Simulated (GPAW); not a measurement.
Runs of GPAW 26.7.0 on AlN. It takes space group P6_3mc (No. 186, hexagonal). Conventional cell: a = 3.113 Å, b = 3.113 Å, c = 4.981 Å, α = 90.00°, β = 90.00°, γ = 120.00°. Around Al (site symmetry 3m) lie 4 N at 1.89 Å. Around N (site symmetry 3m) lie 4 Al at 1.89 Å. 

| task | level | potentials or basis | cell | k mesh | cutoff (eV) | smearing | convergence | supercell | supercell k mesh | displacement | relaxed first | mesh quality | gap on the mesh (eV) | pressure (GPa) | largest force (eV/Å) |
| --- | --- | --- | --- | --- | --- | --- | --- | --- | --- | --- | --- | --- | --- | --- | --- |
| gruneisen | LDA | the program's PAW data sets (release 1.2.1) made for this functional, pw | relaxed | 7 × 7 × 4 | 680 | fermi-dirac 0.05 eV | tight_forces | 1 × 1 × 1 | 7 × 7 × 4 | 0.03 | cell | not flagged | (a) | 0.0 | - |
| single point | PBE | PAW data sets generated in the run's folder for this functional, pw | as given | 8 × 8 × 5 | 600 | fermi-dirac 0.01 eV | - | - | - | - | - | not flagged | (c) | -1.6 | 0.13 |
| relaxation of cell and atoms | PW91+D4 | PAW data sets generated in the run's folder for this functional, pw | relaxed | 7 × 7 × 4 | 800 | fermi-dirac 0.05 eV | - | - | - | - | - | not flagged | 4.24 | 0.0 | 0.01 |
| single point | LDA | the program's PAW data sets (release 1.2.1) made for this functional, pw | as given | 8 × 8 × 5 | 600 | fermi-dirac 0.01 eV | - | - | - | - | - | not flagged | (b) | -10.6 | 0.12 |

Alike in all rows: no spin polarisation.

Problem. Fill in the values left out.

Solution. (a) 4.42; (b) 4.25; (c) 4.20.

Caveats: the cutoff is short for stress and forces, so pressures can be off by a GPa or more (some runs); the density grid can change from cell to cell, which puts small steps into energies and stress (some runs); the LO-TO splitting is left out (some runs); the real-space grid changes only in steps as the cell moves (some runs).

Run times: 4 timed runs behind this (inputs of 4 atoms) took 21 s to 11 min of wall time each, on one thread of Arm Neoverse V1 or Arm Neoverse V2. For example: LDA single point, 21 s; PBE single point, 24 s; PW91+D4 cell relaxation, 4.6 min. This isn't a like-for-like benchmark. The hosts were shared with other jobs.
